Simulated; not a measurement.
Input and command of a calculation (plane waves; scalar-relativistic PAW potentials unless the input names others):

```yaml
crystal:
  lattice:
    - [0.0, 1.64803775, 1.64803775]
    - [1.64803775, 0.0, 1.64803775]
    - [1.64803775, 1.64803775, 0.0]
  atoms:
    - { symbol: Ba, position: [0.0, 0.0, 0.0] }
    - { symbol: F, position: [0.25, 0.25, 0.25] }
    - { symbol: F, position: [0.75, 0.75, 0.75] }
basis:
  ecutwfc: 420
kpoints:
  mp_grid: { grid: [6, 6, 6] }
hamiltonian:
  xc: pbesol
scf:
  occupations: { method: gaussian, width: 0.02 }
  max_iter: 80
output:
  forces: true
  eigenvalues: true
  stress: true
```

```bash
dft run input.yaml --threads 1 --pin off --max-ram 1331MiB --backend cpu --events-out ev --progress --plain --runs-dir out
```

Abridged log:
```
Basis set: ecut = 420 eV, 169 PW (Γ), exchange–correlation on 32×32×32 points (8 copies of the dense FFT grid, shifted against one another)
Bands: 16, of which v1, the nominal top of the filled ones, is band 12 counted from 1 (11 counted from 0)
Symmetry: 48 space group operations
k-points: 16 of 216
SCF iter   1: F=—  HF=-7333.920064 eV  |F-HF|=—  |Δ(HF+E_count)|=         —  Δρ=9.38e-1  dr2=5.21e1  ethr=1.77e-3  ⟨swp⟩=21.6  Hψ=3573  notcnv=0
SCF iter   2: F=—  HF=-7307.283162 eV  |F-HF|=—  |Δ(HF+E_count)|=    2.66e1  Δρ=3.89e-1  dr2=4.47e0  ethr=1.77e-3  ⟨swp⟩=11.4  Hψ=1605  notcnv=0  defer=6
SCF iter   3: F=—  HF=-7304.409321 eV  |F-HF|=—  |Δ(HF+E_count)|=    2.87e0  Δρ=1.48e-1  dr2=4.02e-1  ethr=1.77e-3  ⟨swp⟩=7.9  Hψ=1127  notcnv=0  defer=6
SCF iter   4: F=—  HF=-7304.268445 eV  |F-HF|=—  |Δ(HF+E_count)|=   1.41e-1  Δρ=3.63e-2  dr2=3.30e-2  ethr=1.68e-3  ⟨swp⟩=8.5  Hψ=830  notcnv=0  defer=5
SCF iter   5: F=—  HF=-7304.262610 eV  |F-HF|=—  |Δ(HF+E_count)|=   5.83e-3  Δρ=2.62e-3  dr2=1.43e-4  ethr=1.38e-4  ⟨swp⟩=6.0  Hψ=708  notcnv=0  defer=4
SCF iter   6: F=—  HF=-7304.262636 eV  |F-HF|=—  |Δ(HF+E_count)|=   2.62e-5  Δρ=3.17e-4  dr2=5.13e-6  ethr=5.96e-7  ⟨swp⟩=5.1  Hψ=905  notcnv=0  defer=4
SCF iter   7: F=—  HF=-7304.262618 eV  |F-HF|=—  |Δ(HF+E_count)|=   1.86e-5  Δρ=4.37e-5  dr2=9.76e-8  ethr=4.17e-10  ⟨swp⟩=17.2  Hψ=3238  notcnv=0
SCF iter   8: F=-7304.262618 eV  HF=-7304.262618 eV  |F-HF|=5.25e-9  |Δ(HF+E_count)|=   1.52e-7  Δρ=5.77e-6  dr2=1.82e-9  ethr=4.06e-10  ⟨swp⟩=11.8  Hψ=1923  notcnv=0
SCF 1 converged in 8 iterations: F = -7304.262618 eV  dr2 = 1.82e-9
SCF converged after 8 iterations
Free energy (F): -7304.262618 eV
Harris-Foulkes:  -7304.262618 eV  (|F-HF|=5.25e-9)
Internal energy: -7304.261426 eV  (E = F + TS)
E sigma→0 (E₀):  -7304.262022 eV
Entropy (-TS):   -0.001192 eV (-0.397 meV/atom)
Fermi energy:    68.245064 eV
--- Forces (eV/Å), atoms counted from 1 ---
  atom   1  Ba     0.00000000     0.00000000     0.00000000
  atom   2  F      0.00000000     0.00000000     0.00000000
  atom   3  F      0.00000000     0.00000000     0.00000000
--- Stress (GPa, compression-positive) ---
     4855.822381       0.000000       0.000000
        0.000000    4855.822381       0.000000
        0.000000       0.000000    4855.822381
  P = ⅓ Tr σ = 4855.8224 GPa (48558.224 kbar)
```

Problem. The run was meant for a cell not far from equilibrium. Find the fault.

Solution. The fault is a lattice far too small (lattice vectors times 0.529). Setting it back cures it. The run converged all the same, with an energy at zero smearing 55.1 eV/atom above the reference's, pressure 4855.82 GPa, largest force 0.000 eV/Å, no gap on the mesh, so convergence alone doesn't show that an input is right. A reference run of the cell with lattice vectors 0.0000 3.1143 3.1143; 3.1143 0.0000 3.1143; 3.1143 3.1143 0.0000 Å and the atoms in their places converged with pressure -2.46 GPa, largest force 0.000 eV/Å, gap on the mesh 6.66 eV.

Timing: of two timed runs behind this (inputs of 3 atoms), the shorter took 3.9 s of wall time and the longer 5.9 s, on one thread (processor not recorded). Of these: PBEsol single point, 5.9 s. The program was a development build.
